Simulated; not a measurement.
LaAs: settings compared

Input:

```yaml
crystal:
  lattice:
    - [0.0, 3.108639, 3.108639]
    - [3.108639, 0.0, 3.108639]
    - [3.108639, 3.108639, 0.0]
  atoms:
    - { symbol: As, position: [0.0, 0.0, 0.0] }
    - { symbol: La, position: [0.5, 0.5, 0.5] }
  symmetry: { tolerance: 0.0003 }
kpoints:
  mp_grid: { grid: [5, 5, 5], shift: [0, 0, 0] }
magnetization:
  spin_polarized: false
scf:
  occupations: { method: cold, width: 0.2959 }
hamiltonian:
  pseudopotentials: { kind: paw }
  xc: pbe
basis:
  ecutwfc: 420
output:
  forces: true
  stress: true
  eigenvalues: true
relax:
  max_steps: 40
  cell: {}
```

The command:

```bash
dft run input.yaml --threads 1 --pin off --max-ram 2560MiB --backend cpu --events-out ev --progress --plain --runs-dir out
```

Origin of the cell: a database entry, scaled a little.

Output of this run (shortened):

```
SCF iter   1: F=—  HF=-11109.337561 eV  Δρ=9.53e-4  dr2=1.13e-3
SCF iter   2: F=—  HF=-11109.337016 eV  S|Δr|=    0.00e0  Δρ=6.28e-4  dr2=4.90e-4
SCF iter   3: F=—  HF=-11109.336880 eV  S|Δr|=    0.00e0  Δρ=2.23e-4  dr2=1.09e-5
SCF iter   4: F=—  HF=-11109.336925 eV  S|Δr|=    0.00e0  Δρ=5.46e-5  dr2=2.87e-6
SCF iter   5: F=—  HF=-11109.336925 eV  S|Δr|=    0.00e0  Δρ=1.84e-5  dr2=1.63e-7
SCF iter   6: F=-11109.336925 eV  HF=-11109.336925 eV  S|Δr|=    0.00e0  Δρ=4.49e-6  dr2=6.07e-9
relax step   1: F+E_penalty+E_count = -11109.336925 eV  Δ(F+E_penalty+E_count) = +0.000e0 eV  max|allowed force component| = 0.0 eV/Å  Δτ_max = 0.0000 Å  P = -0.579 GPa  Ω = 60.082 Å³  (6 SCF […]
relax step   2: F+E_penalty+E_count = -11109.337316 eV  Δ(F+E_penalty+E_count) = -3.914e-4 eV  max|allowed force component| = 0.0 eV/Å  Δτ_max = 0.0000 Å  P = +0.487 GPa  Ω = 59.086 Å³  energ […]
relax step   3: F+E_penalty+E_count = -11109.337960 eV  Δ(F+E_penalty+E_count) = -6.441e-4 eV  max|allowed force component| = 0.0 eV/Å  Δτ_max = 0.0000 Å  P = -0.006 GPa  Ω = 59.537 Å³  energ […]
relax step   4: F+E_penalty+E_count = -11109.337931 eV  Δ(F+E_penalty+E_count) = +2.904e-5 eV  max|allowed force component| = 0.0 eV/Å  Δτ_max = 0.0000 Å  P = -0.007 GPa  Ω = 59.537 Å³  stress off target by 6.76e-3 GPa […]
SCF 4 converged in 6 iterations: F = -11109.337931 eV  dr2 = 3.95e-13
basis re-selected at this cell: Δ(F+E_penalty+E_count) = +2.904e-5 eV, ΔP = -0.000 GPa vs the last step (what re-selecting the basis moved, of the pressure what is left beyond the Pulay corre […]
SCF converged after 6 iterations
Stability not checked: this state was not tested for a lower state beside it, because cold or Methfessel-Paxton smearing, or corrected tetrahedra, fill the levels in a way that the test cannot read (fill_not_monotonic; […]
Free energy (F): -11109.337931 eV
Harris-Foulkes:  -11109.337931 eV  (|F-HF|=3.64e-12)
Internal energy: -11109.343036 eV  (E = F + TS)
E sigma→0 (E₀):  -11109.339633 eV
Entropy (-TS):   0.005104 eV (2.552 meV/atom)
Fermi energy:    9.699434 eV
--- Per-component energies (eV) ---
  E_band       = -273.739892
  E_kinetic    = 294.647083
  E_local      = -2261.640240  (includes V_loc(G=0)·N_el)
  E_nonlocal   = -574.908913
  E_hartree    = 1163.698168
  E_xc         = -218.792354
  E_vxc        = -227.110499  (∫ρ·V_xc dr)
  E_paw        = -7251.993164  (= ΣΔE_a)
  E_vpaw       = 167.876333  (= ΣTr[D̂ρ^β])
  E_aug_tail   = 0.000009  (compensation charges beyond the density's cutoff)
  E_ewald      = -2260.353624
  E_smearing   = 0.005104  (= −TS)
  Σ components = -11109.337931   (vs F -11109.337931, Δ=0.00e0)
--- Forces (eV/Å), atoms counted from 1 ---
  atom   1  As     0.000000     0.000000    -0.000000
  atom   2  La     0.000000    -0.000000     0.000000
  max |Σ_I F_I| component: 0.0 eV/Å
--- Stress (GPa, compression-positive) ---
       -0.006763      -0.000000      -0.000000
       -0.000000      -0.006763      -0.000000
       -0.000000      -0.000000      -0.006763
  P = ⅓ Tr σ = -0.0068 GPa (-0.068 kbar)
--- Relaxed structure (3 steps of the walk, 3 accepted, 1 SCFs on fresh bases) ---
  F+E_penalty+E_count = -11109.337931 eV   max|allowed force component| = 0.0 eV/Å   (the final SCF, on the basis selected at the relaxed cell)
  cell:  # Å, volume = 59.5371 Å³
    - [0.0, 3.099221, 3.099221]
    - [3.099221, 0.0, 3.099221]
    - [3.099221, 3.099221, 0.0]
  atoms:
    - { symbol: As, position: [0.0, 0.0, 0.0] }
    - { symbol: La, position: [0.5, 0.5, 0.5] }
```

The same input was run again with these changes:

1. `scf.convergence.dr2_threshold` default → 1.0e-08
2. `scf.n_extra_bands` default → 8; `accuracy` default → medium
3. `scf.n_extra_bands` default → 32; `basis.ecutwfc` 420 → "450 eV"
4. `relax.max_steps` 40 → 2; `scf.max_iter` default → 75

```tsv
run	end	SCF iterations	volume (Å³/atom)	max force component (eV/Å)	moment (μB)	ΔE(σ→0) (meV/atom)
base	converged	22	29.77	0.000	–	0
1	converged	21	29.77	0.000	–	0.00
2	converged	20	29.77	0.000	–	0.00
3	converged	19	29.77	0.000	–	-0.17
4	relaxation steps ran out	14	–	–	–	–
```

Energies are compared only where functional, datasets, charge and starting cell are the same.

Caveats of the base run: no spin-orbit coupling, though heavy elements are present; the k mesh is coarse if the cell is a metal; the relaxation held the start's symmetry, so the end may be a saddle point; wide smearing.

The base run ran for 4.1 s on 1 thread of Arm Neoverse V1, on a shared host, peak memory 0.32 GiB, from the program's own first density.
